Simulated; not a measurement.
Crystal: AlAs.

```
CELL_PARAMETERS angstrom
0.00000 2.83040 2.83040
2.83040 0.00000 2.83040
2.83040 2.83040 0.00000
ATOMIC_POSITIONS crystal
As 0.74263 0.73427 0.75904
Al 0.01103 0.99094 0.99360
```

The cell isn't the ideal one: atoms moved at random, drawn with an rms of 0.05 Å.

```yaml
Program: an electronic-structure code
Task: relaxation of the atoms
Functional: BLYP
Dispersion: D3(BJ)
Potentials_or_basis: built-in PAW
Cutoff: 420 eV
Density_cutoff: 1680 eV
k_mesh: 6 × 6 × 6
Occupations: cold, width 0.025 eV
Spin: no spin polarisation
```

At the start: pressure -0.6 GPa; volume 22.67 Å³/atom.

Question: Where does the relaxation end?

Answer: Over 3 steps the energy falls by 13.7 meV/atom; space group F-43m (No. 216, to 0.05 Å).

The path:
| step | energy change (eV) | largest force (eV/Å) | pressure (GPa) |
| --- | --- | --- | --- |
| 1 | 0.0000 | 0.7335 | -0.64 |
| 2 | -0.0132 | 0.5257 | -0.72 |
| 3 | -0.0275 | 0.0291 | -0.80 |

Final structure:
```
As Al
1.0
     0.00000    2.83040    2.83040
     2.83040    0.00000    2.83040
     2.83040    2.83040    0.00000
As Al
1 1
Direct
  0.75186 0.73722 0.75170
  0.00180 0.98799 0.00094
```

Caveat: the potentials were made for another functional, which shifts forces and pressure; the thresholds are loose for stress.

The BLYP+D3(BJ) relaxation behind this (2 atoms in its input) took 11 s on 2 threads of Arm Neoverse V1. The host was shared, and the program was a development build.
